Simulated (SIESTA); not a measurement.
**ZrNbB2: equation of state with PBEsol**

ZrNbB2:

```
Nb Zr B
1.0
     3.19297    0.00000    0.00000
     0.00000    1.71343    4.59196
     0.00000   -1.71343    4.59196
Nb Zr B
1 1 2
Direct
  0.50000 0.86177 0.86177
  0.00000 0.14837 0.14837
  0.00000 0.44188 0.44188
  0.50000 0.54797 0.54797
```

The cell comes from a database or a generator and needn't be the stable form of this composition.

```json
{
 "Program": "SIESTA 5.4.2",
 "Task": "equation of state",
 "Functional": "PBEsol",
 "Potentials or basis": "PseudoDojo 0.4 standard (PBEsol files)",
 "Basis": "DZP (energy shift 0.003 Ry; two zetas on semicore shells)",
 "Grid cutoff": "800 Ry",
 "Energy shift": "0.003 Ry",
 "k mesh": "8 × 8 × 8",
 "Occupations": "fermi-dirac, width 0.05 eV",
 "Spin": "no spin polarisation"
}
```

* Equilibrium volume: 12.27 Å³/atom
* Bulk modulus at fixed shape and positions: 231 GPa
* Pressure derivative of the bulk modulus: 3.7 (rough: it moves with the points fitted)

Energy against volume, from the lowest point:
| volume (Å³/atom) | energy (meV/atom) |
| --- | --- |
| 11.807 | 13.17 |
| 12.059 | 2.57 |
| 12.310 | 0.00 |
| 12.561 | 4.76 |
| 12.812 | 16.14 |

All runs of the series together: 39 min on 1 thread of Arm Neoverse V1, on a shared host.

Caveat: the cell was scaled at fixed shape and fractional positions, which overstates the stiffness of a crystal with free parameters, most of all of layers and chains; the basis of atomic orbitals isn't converged, which shifts pressures, moduli and gaps.
